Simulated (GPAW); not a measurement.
# HfPbO3 (Pm-3m) in GPAW: further runs, part 2 of 2

GPAW 26.7.0. The steps go on from the part before.

## 3. Dielectric tensor, PBE

This run uses another cell than the first one, of 15.21 Å³/atom, 1.060 times its volume.

Contents of run.py:

```python
import numpy as np
from ase import Atoms
from ase.dft.bandgap import bandgap
from ase.io import write
from gpaw import GPAW, PW
from gpaw.response.df import DielectricFunction

atoms = Atoms(['Pb', 'Hf', 'O', 'O', 'O'],
              cell=[[4.2369817109, 0.0, 0.0],
                    [0.0, 4.2369817109, 0.0],
                    [0.0, 0.0, 4.2369817109]],
              scaled_positions=[[0.0, 0.0, 0.0],
                                [0.5, 0.5, 0.5],
                                [0.5, 0.5, 0.0],
                                [0.5, 0.0, 0.5],
                                [0.0, 0.5, 0.5]],
              pbc=True)

calc = GPAW(mode=PW(600),
            xc='PBE',
            kpts={'size': (5, 5, 5), 'gamma': True},
            occupations={'name': 'fermi-dirac', 'width': 0.001},
            nbands=38,
            convergence={'density': 1e-06},
            maxiter=150,
            txt='gpaw.txt')
atoms.calc = calc
energy = atoms.get_potential_energy()
calc.write('gs.gpw')
write('result.traj', atoms)
print(f'Energy: {energy:.6f} eV')
print('Fermi level:', round(calc.get_fermi_level(), 4), 'eV')
print(f'Gap: {bandgap(calc)[0]:.4f} eV, direct: {bandgap(calc, direct=True)[0]:.4f} eV')

for size in [(7, 7, 7)]:
    name = 'x'.join(str(n) for n in size)
    dense = calc.fixed_density(kpts={'size': size, 'gamma': True},
                               nbands=68, convergence={'bands': 62, 'eigenstates': 1e-7},
                               update_fermi_level=True, txt=f'dense-{name}.txt')
    dense.write(f'{name}.gpw', mode='all')
    df = DielectricFunction(f'{name}.gpw', frequencies=np.array([0.0]), hilbert=False, eta=0.001,
                            ecut=80, nbands=62, intraband=False, txt=f'df-{name}.txt')
    for xc in ['RPA']:
        for direction in ['x', 'y', 'z', [0, 1, 1], [1, 0, 1], [1, 1, 0]]:
            e0, e = df.get_macroscopic_dielectric_constant(xc=xc, direction=direction)
            print(f'{name} {xc} {direction}: {e0:.4f} without, {e:.4f} with local fields')
```

Potentials or basis: GPAW PAW data sets (gpaw-data 1.2.1), pw.

Command:

```bash
$ OMP_NUM_THREADS=1 python run.py
```

gpaw.txt:

```text
__  _  _
 | _ |_)|_||  |
 |__||  | ||/\| - 26.7.0

Input parameters:
  mode=PW(ecut=600.0),
  convergence={'density': 1e-06},
  kpts=MonkhorstPack(size=(5, 5, 5), gamma=True),
  maxiter=150,
  nbands=38,
  occupations=Occupations(name='fermi-dirac', width=0.001),
  xc=XC(name='PBE')

Diagonalizing LCAO Hamiltonian
Converting LCAO to pw mode
    .---------.
   /|         |
  / |         |
 *  |         |
 | O|  Hf     |
 |  .---------.
 | /  OO     /
 |/         /
 Pb--------*

Atoms  # Å, Bohr magnetons
|   | symbol |        x |        y |        z |    initial magnetic moments |
|---|--------|----------|----------|----------|-----------------------------|
| 0 |     Pb | 0.000000 | 0.000000 | 0.000000 | ( 0.0000,  0.0000,  0.0000) |
| 1 |     Hf | 2.118491 | 2.118491 | 2.118491 | ( 0.0000,  0.0000,  0.0000) |
| 2 |      O | 2.118491 | 2.118491 | 0.000000 | ( 0.0000,  0.0000,  0.0000) |
| 3 |      O | 2.118491 | 0.000000 | 2.118491 | ( 0.0000,  0.0000,  0.0000) |
| 4 |      O | 0.000000 | 2.118491 | 2.118491 | ( 0.0000,  0.0000,  0.0000) |

Unit cell  # Å
| periodic |        x |        y |        z |  lengths |    angles |
|----------|----------|----------|----------|----------|-----------|
|      yes | 4.236982 | 0.000000 | 0.000000 | 4.236982 | 90.000000 |
|      yes | 0.000000 | 4.236982 | 0.000000 | 4.236982 | 90.000000 |
|      yes | 0.000000 | 0.000000 | 4.236982 | 4.236982 | 90.000000 |

Number of symmetries: 48
Symmetry operations  # r_c * U_cc + t_c -> r_c
|    | kind |            matrix            |
|----|------|------------------------------|
|  0 |  E   |  1, 0, 0,  0, 1, 0,  0, 0, 1 |
|  1 |  σ   |  1, 0, 0,  0, 1, 0,  0, 0,-1 |
|  2 |  σ   |  1, 0, 0,  0, 0, 1,  0, 1, 0 |
|  3 |  C4  |  1, 0, 0,  0, 0, 1,  0,-1, 0 |
|  4 |  C4  |  1, 0, 0,  0, 0,-1,  0, 1, 0 |
|  5 |  σ   |  1, 0, 0,  0, 0,-1,  0,-1, 0 |
|  6 |  σ   |  1, 0, 0,  0,-1, 0,  0, 0, 1 |
|  7 |  C2  |  1, 0, 0,  0,-1, 0,  0, 0,-1 |
|  8 |  σ   |  0, 1, 0,  1, 0, 0,  0, 0, 1 |
|  9 |  C2  |  0, 1, 0,  1, 0, 0,  0, 0,-1 |
| 10 |  C3  |  0, 1, 0,  0, 0, 1,  1, 0, 0 |
| 11 |  S6  |  0, 1, 0,  0, 0, 1, -1, 0, 0 |
| 12 |  S6  |  0, 1, 0,  0, 0,-1,  1, 0, 0 |
| 13 |  C3  |  0, 1, 0,  0, 0,-1, -1, 0, 0 |
| 14 |  C4  |  0, 1, 0, -1, 0, 0,  0, 0, 1 |
| 15 |  S4  |  0, 1, 0, -1, 0, 0,  0, 0,-1 |
[... 119 lines left out ...]
    |   5s |  2.000 |     -66.831 |    1.397 |
    |   6s |  2.000 |      -5.097 |    1.397 |
    |   5p |  6.000 |     -35.599 |    1.307 |
    |   6p |  0.000 |      -1.401 |    1.307 |
    |   5d |  2.000 |      -2.699 |    1.334 |
    |    d |        |      24.513 |    1.334 |

    Using partial waves for Hf as LCAO basis

  O:
    name:    Oxygen
    Z:       8.0
    valence: 6
    core:    2
    charge:  0.0  # [|e|]
    compensation charges:
      type: gauss
      rc: 0.21  # [Å]
      lmax: 2
    cutoffs:
      filter: 1.17  # [Å]
      core: 0.83  # [Å]
    projectors
    | kind |    occ | energy [eV] | rcut [Å] |
    |------|--------|-------------|----------|
    |   2s |  2.000 |     -23.961 |    0.688 |
    |   2p |  4.000 |      -9.029 |    0.598 |
    |    s |        |       3.251 |    0.688 |
    |    p |        |      18.182 |    0.598 |
    |    d |        |       0.000 |    0.619 |

    Using partial waves for O as LCAO basis

Reference energy: -983283.135543  # eV

eigensolver:
  PPCG
  Converge bands: occupied
  niter=2

density mixing:
  MSR1-Mixer
  Pratt-step length: 0.05
  Maximum mixing coefficient: 0.75
  Old densities: 10
  SVD Regularization: 0.005
  Good broyden scale: 1.0
  Trust region scale: 1.0
  Backstep threshold: 4.0
  History deletion threshold: 6.0
  Fourier metric: weight=20.0, sigma=0.015

occupation numbers:
  Fermi-Dirac:
    width: 0.0010  # eV

poisson solver:
  ecut: 4800.0  # eV

xc functional:
  name: PBE with 2 nearest neighbor stencil

convergence criteria:
- Maximum integral of absolute [dens]ity change: 1e-06 electrons / valence electron
- Maximum [total energy] change in last 3 cyles: 0.0005 eV / valence electron
- Maximum integral of absolute [eigenst]ate change: 4e-08 eV^2 / valence electron
maximum number of iterations: 150

SCF iterations
|iter     | |      energy | eigst |  dens |
|---------|-|-------------|-------|-------|
|iter:   1| |  -45.533704 | -0.04 |       |
|iter:   2| |  -43.608705 | -1.41 | -0.85 |
|iter:   3| |  -39.039147 | -0.80 | -0.91 |
|iter:   4| |  -38.988205 | -2.54 | -1.47 |
|iter:   5| |  -38.979842 | -3.05 | -1.70 |
|iter:   6| |  -38.980199c| -4.60 | -2.58 |
|iter:   7| |  -38.980368c| -5.28 | -2.97 |
|iter:   8| |  -38.980368c| -6.86 | -3.92 |
|iter:   9| |  -38.980368c| -7.87c| -4.38 |
|iter:  10| |  -38.980368c| -8.77c| -5.40 |
|iter:  11| |  -38.980368c| -9.27c| -5.90 |
|iter:  12| |  -38.980368c| -9.93c| -7.05c|

Converged in 12 steps
Energy contributions relative to reference atoms: (reference = -983283.135543)

Energy contributions:
  Kinetic:          32.008940
  Coulomb:         -39.251131
  Zero:              0.197206
  External:          0.000000
  Xc:              -31.935383
  Entropy:          -0.000000
  Spinorbit:         0.000000
  ----------------------------
  Free energy:     -38.980368
  Extrapolated:    -38.980368

dipole moment: (-29.785121, -29.785121, -29.785121)  # |e|*Ang

Fermi level: 5.884
Eigenvalues  # (at kpt = [0.000, 0.000, 0.000])
| band index |      eig [eV] | occ [0-2] |
|------------|---------------|-----------|
|          0 |       -54.634 |     2.000 |
|        ... |               |           |
|         14 |         3.033 |     2.000 |
|         15 |         3.033 |     2.000 |
|         16 |         4.731 |     2.000 |
|         17 |         4.731 |     2.000 |
|         18 |         4.731 |     2.000 |
|         19 |         5.086 |     2.000 |
[... 8 lines left out ...]
|         28 |        13.355 |     0.000 |
|         29 |        13.355 |     0.000 |
|        ... |               |           |
|         37 |        22.801 |     0.000 |

Gap: 2.689 eV
Transition (v -> c):
  (s=0, k=9, n=21, [0.40, 0.40, 0.40]) -> (s=0, k=4, n=22, [0.40, 0.00, 0.00])
Direct/indirect transitions are different
Direct gap: 2.998 eV
Transition at: (s=0, k=4, n=21, [0.40, 0.00, 0.00])
# Writing to gs.gpw (mode='')
```

stdout:

```text
Energy: -38.980368 eV
Fermi level: 5.8839 eV
Gap: 2.6888 eV, direct: 2.9977 eV
7x7x7 RPA x: 6.5265 without, 6.1697 with local fields
7x7x7 RPA y: 6.5265 without, 6.1697 with local fields
7x7x7 RPA z: 6.5265 without, 6.1697 with local fields
7x7x7 RPA [0, 1, 1]: 6.5265 without, 6.1697 with local fields
7x7x7 RPA [1, 0, 1]: 6.5265 without, 6.1697 with local fields
7x7x7 RPA [1, 1, 0]: 6.5265 without, 6.1697 with local fields
```

Results:

| Item | Value |
| --- | --- |
| Free energy | -38.9804 eV |
| Band gap on the k mesh | 2.69 eV, indirect (least direct gap 3.00 eV) |
| Electronic dielectric tensor (diagonal) | 6.17 |

Electronic dielectric tensor:
```
6.17 0.00 0.00
0.00 6.17 0.00
0.00 0.00 6.17
```

Caveat: the long-wavelength limit can be off by several per cent where d states take part; spin-orbit coupling is left out, which as a rule narrows the gap of such compounds by several tenths of an eV; an odd mesh through Γ misses points on the zone boundary, where band edges often lie.
